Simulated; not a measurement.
Two inputs for CaZnSiH₂O₅

Cell: an entry of the Crystallography Open Database (COD), its atoms then relaxed with PBE in this cell.

Space group Cc (No. 9); a = 5.1310, b = 15.9280, c = 5.4220 Å, β = 103.39°.

```csv
site,Wyckoff,site symmetry,x,y,z
Ca,4a,1,0.8457,0.9282,0.1385
Zn,4a,1,0.4974,0.7499,0.9971
Si,4a,1,0.5080,0.8624,0.5177
H7,4a,1,0.1441,0.0833,0.2157
H9,4a,1,0.3171,0.0126,0.3913
O11,4a,1,0.6274,0.8415,0.8181
O13,4a,1,0.5983,0.9553,0.4419
O15,4a,1,0.1372,0.0422,0.3534
O17,4a,1,0.6326,0.7922,0.3464
O19,4a,1,0.1783,0.1430,0.9517
```

One atom of each set is listed; the run and its k-mesh use a cell of 20 atoms with edges of 8.37, 8.37, 5.42 Å.

Reference run. Method: Kohn–Sham DFT, PBE, plane waves and PAW, scalar-relativistic, 420 eV cutoff, Γ-centred 5×5×4 k-points, Fermi–Dirac smearing 0.02 eV.

Task: The input is changed as follows: `hamiltonian.xc`: pbe → r2scan. What happens to V_zz (10²¹ V/m²) and η?

Result: 

```csv
site,V_zz reference,η reference,V_zz changed,η changed
Ca,-1.66,0.82,-1.72,0.87
Zn,-3.62,0.40,-3.66,0.41
Si,-1.37,0.95,-1.38,0.96
H7,2.92,0.13,2.82,0.14
H9,2.41,0.14,2.31,0.15
O11,5.87,0.73,5.68,0.71
O13,4.54,0.53,4.50,0.53
O15,-11.55,0.82,-11.89,0.82
O17,-7.05,0.45,-6.79,0.49
O19,4.70,0.54,4.57,0.51
```

The largest change of V_zz is on O15, from -11.55 to -11.89. In per cent, |V_zz| changes by +4 on Ca, +1 on Zn, +1 on Si, -4 to -3 on H, -4 to +3 on O (all sites that start above 0.5). The cutoff that the program takes moves with it, from 420 to 500 eV. At these positions, which the reference run relaxed to, the changed run has forces up to 0.4 eV/Å, so its atoms aren't at their own equilibrium.

On the reference run: The lattice is static: at room temperature water may turn and average the couplings of its hydrogen.

Of two timed runs behind this (inputs of 20 atoms), the shorter needed 39 s of wall time and the longer 2.3 min, on 4 threads of Intel Xeon Platinum 8259CL (Skylake/Cascade Lake). Launch command: `dft run input.yaml --threads 4 --pin off --max-ram 8192MiB --backend cpu --events-out ev --progress --plain --runs-dir out`. The hosts were shared with other jobs. The program was a development build.
